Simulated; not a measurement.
InGa₃N₄: moving N off its site

InGa₃N₄, P3m1, a = 3.264 Å, c = 10.713 Å. The structure is a Materials Project entry; whether it is the stable form wasn't checked. The program: PBEsol, PAW, 420 eV, Γ-centred 12×12×4 mesh on 8 atoms, Gaussian smearing 0.05 eV; no spin polarisation.

```yaml
crystal:
  lattice:
    - [3.26399, 0.00000, 0.00000]
    - [-1.63199, 2.82670, 0.00000]
    - [0.00000, 0.00000, 10.71344]
  atoms:
    - { symbol: In, position: [0.00000, 0.00000, 0.99786] }
    - { symbol: Ga, position: [0.66667, 0.33333, 0.25936] }
    - { symbol: Ga, position: [0.66667, 0.33333, 0.73802] }
    - { symbol: Ga, position: [0.00000, 0.00000, 0.49855] }
    - { symbol: N, position: [0.66667, 0.33333, 0.07984] }
    - { symbol: N, position: [0.66667, 0.33333, 0.55610] }
    - { symbol: N, position: [0.00000, 0.00000, 0.31671] }
    - { symbol: N, position: [0.00000, 0.00000, 0.79536] }
```

Atom 5 (N) moves by x along the unit vector (1.000, 0.000, 0.000), with its periodic images; all else is held. y is the free energy of the cell over the start, F the force along the path summed over the moved atoms. Symmetry makes y even in x.

| x (Å) | y (meV) | F (eV/Å) |
| --- | --- | --- |
| -0.600 | ? | ? |
| -0.200 | 286.2 | 2.93 |
| 0.000 | 0.0 | 0.00 |
| 0.100 | 70.3 | -1.41 |
| 0.300 | 662.9 | -4.64 |
| 0.400 | 1223.0 | -6.61 |
| 0.500 | 1994.2 | -8.86 |

Problem. Fit y = c2 x² + c4 x⁴ to the energies of the other rows, give the force constant, and predict energy and force of the missing row.

Solution. Least squares on the rows shown. y = 7029.1 x² + 3796.8 x⁴. The force constant is 2 c2 = 14.1 eV/Å² (for all images moving together, not for a lone atom). The force −dy/dx at the missing row is 11.72 eV/Å (computed 11.38). At x = -0.600 the fit asked for gives 3022.5 meV. The run gave 3004.4 meV, so the fit is 18.1 meV too high, a small miss on the scale of the series.

The N site sits in a steep, single well along this path, and the restoring force grows faster than linearly with displacement. In the given structure, this N bonds to three In atoms in the layer below and to one Ga above it along c. An in-plane shift therefore compresses one In–N bond, stretches another and bends the Ga–N bond. The mirror symmetry cancels the odd terms, but the short-range repulsion in the compressed bond outweighs the softening of the stretched one, which gives the positive quartic term.

At the withheld point the fit overshoots the force, 11.72 against 11.38 eV/Å, by proportionally more than the energy, as expected when a truncated polynomial is extrapolated and then differentiated. Both errors have the same sign, which suggests a negative higher-order contribution; the quartic coefficient is thus probably an effective value for the fitted range. The curve doesn't give the stiffness along the polar c axis, where odd terms are allowed.

Time and hardware: 7 of the runs behind this (PBEsol single point; inputs of 8 atoms) took 17 to 21 s of wall time each (median 18 s), on 2 threads of AMD EPYC 9R45 (Zen 5) or Arm Neoverse V1. Launch command: `dft run input.yaml --threads 2 --pin off --max-ram 5120MiB --backend cpu --events-out ev --progress --plain --runs-dir out`. The hosts were shared with other jobs. The program was a development build.
